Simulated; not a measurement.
Bulk modulus against equilibrium volume per atom in crystals of space group Fm-3m

Results calculated with an electronic-structure code, not measured. Energy against volume at fixed shape and fractional coordinates by the named method, from the given cell, third-order Birch-Murnaghan fit where the minimum lies in the range, no spin or spin-orbit, a sheet repeats along a, b.

Settings of every row: method r2SCAN; periodic directions 3; potentials PAW; wave cutoff 500 eV.

Limits: cells from prototypes or lists of computed structures, which needn't be the stable phases (BN, AlN, GaN, LaAs, LaSb, LaBi); cells and atoms come from relaxations with r2SCAN.

Each row is one crystal in space group Fm-3m (No. 225) with 2 atoms in the cell and the same ratio of atoms; x is the equilibrium volume per atom, y the bulk modulus.

```
row  formula    k mesh  smearing width (eV)  equilibrium volume per atom (Å³)  bulk modulus (GPa)
  1       BN  10x10x10                    0                             5.321               396.8
  2      AlN  10x10x10                    0                             8.229               276.0
  3      GaN     8x8x8                    0                             9.372               243.9
  4       YN     8x8x8                    0                            14.670               169.6
  5      LaP     6x6x6                 0.02                            28.020                75.5
  6     LaAs     6x6x6                 0.02                            29.849                68.8
  7     LaSb     6x6x6                 0.02                            35.332                   ?
  8     LaBi     6x6x6                 0.02                            36.952                51.1
```

Question: what bulk modulus should LaSb (row 7) have?

Worked estimate. Within a structure type the bulk modulus often falls roughly as a power of the volume, so take logarithms of both. The shown rows have ln x = 1.672, 2.108, 2.238, 2.686, 3.333, 3.396, 3.610 and ln y = 5.983, 5.620, 5.497, 5.133, 4.324, 4.231, 3.934. The means are 2.72 and 4.96; the sums about them are S_xx = 3.331 and S_xy = -3.537, so the exponent is -1.06, and the standard deviation about the line is 8.7 %. Row 7 has ln x = 3.565, so ln y = 4.96 − 1.06 × (3.565 − 2.72) = 4.064 and y = 58.2 GPa.

The calculation gave 55.3 GPa. The line lies 2.9 GPa too high, within two standard deviations. The line sums up these rows, a set chosen because a line describes it; it is no law, within this structure type or beyond it.

Cost: 40 timed runs behind this (r2SCAN single point; inputs of 2 atoms) needed 0.65 to 4 s of wall time each (median 1.6 s), on 2 threads of various Arm Neoverse and Intel Xeon processors. Launch command of the longest: `dft run input.yaml --threads 2 --pin off --max-ram 3686MiB --backend cpu --events-out ev --progress --plain --runs-dir out`. The hosts were shared, and the program was a development build.
